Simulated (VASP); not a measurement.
Set up this calculation in VASP 6.6.1, as the native input.

* Task: relaxation of cell and atoms
* Functional: PBE
* Potentials or basis: VASP PAW PBE potentials, release 64 (Li_sv, Br)
* Cutoff: 600 eV
* k mesh: 5 × 5 × 3
* Occupations: methfessel-paxton, width 0.02 eV
* Spin: no spin polarisation
* Dipole correction: no
* Further INCAR settings: ALGO = Normal; EDIFF = 1e-06; IBRION = 2; EDIFFG = -0.01; NSW = 50; ISIF = 3

The structure of LiBr lies in POSCAR:

```
LiBr
1.0
    4.1398709800      0.0000000000      0.0000000000
   -2.0699354900      3.5852334400      0.0000000000
    0.0000000000      0.0000000000      6.6932914900
Li Br
2 2
Direct
    0.6666666667      0.3333333333      0.8768752400
    0.3333333333      0.6666666667      0.3768752400
    0.6666666667      0.3333333333      0.4981227600
    0.3333333333      0.6666666667      0.9981227600
```

The cell comes from a database or a generator and needn't be the stable form of this composition.

One way to write it, as run:

INCAR

```
SYSTEM = LiBr
PREC = Accurate
ENCUT = 600
EDIFF = 1E-6
ISMEAR = 1
SIGMA = 0.02
LREAL = .False.
LASPH = .True.
NELM = 100
ALGO = Normal
ISIF = 3
LWAVE = .False.
LCHARG = .False.
GGA = PE
IBRION = 2
NSW = 50
EDIFFG = -0.01
```

KPOINTS

```
regular mesh
0
Gamma
  5 5 3
  0 0 0
```

Potentials or basis: VASP PAW PBE potentials, release 64 (Li_sv, Br).

Run with:

```bash
$ cat potpaw_PBE.64/Li_sv/POTCAR potpaw_PBE.64/Br/POTCAR > POTCAR
$ mpirun -np 1 vasp_std > vasp.out
```

Results of the run:

```
Relaxed volume                         : 25.57 Å³/atom
Relaxed cell                           : a = 4.183 Å, b = 4.183 Å, c = 6.750 Å, α = 90.00°, β = 90.00°, γ = 120.00°
Space group after relaxing (to 0.05 Å) : P6_3mc (No. 186)
Energy gained by relaxing              : 1.5 meV/atom
Ionic steps                            : 3
Pressure after relaxing                : 0.0 GPa
Band gap on the k mesh                 : 4.93 eV, direct
```

Caveat: the cutoff is under 1.25 times the usual one of these potentials, so pressure, stress and relaxed cells hold a basis-set (Pulay) error.

It took 81 s on 1 thread of AMD EPYC 7R43 64-Core Processor (Zen 3) (shared host), peak memory 0.22 GiB.
